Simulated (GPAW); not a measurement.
The system is TiS2.

```
CELL_PARAMETERS angstrom
3.41200 0.00000 0.00000
-1.70600 2.95488 0.00000
0.00000 0.00000 5.69500
ATOMIC_POSITIONS crystal
Ti 0.00000 0.00000 0.00000
S 0.66667 0.33333 0.75000
S 0.33333 0.66667 0.25000
```

Program: GPAW 26.7.0. Alike in all runs: no spin polarisation; cell as given; k mesh 9 × 9 × 5; cutoff (eV) 600.

Question: Order these runs on this cell by their pressure, lowest first.
A. level LDA; potentials or basis the program's PAW data sets (release 1.2.1) made for this functional, pw; smearing fermi-dirac 0.05 eV; band path GMKGALHA,LM,KH; band points 100
B. level BLYP; potentials or basis PAW data sets generated in the run's folder for this functional, pw; smearing fermi-dirac 0.05 eV; band path GMKGALHA,LM,KH; band points 80; eigensolver davidson
C. level PBE; potentials or basis GPAW PAW data sets (gpaw-data 1.2.1), pw; smearing gaussian 0.021 eV

Answer: A (-6.3 GPa), C (0.4 GPa), B (5.0 GPa).

Wall time of the runs with 3 atoms in the input: PBE single point, 42 s; BLYP band structure, 78 s; LDA band structure, 95 s. They ran on one thread of Arm Neoverse V1. Each time covers all that its run computed. The hosts were shared with other jobs.
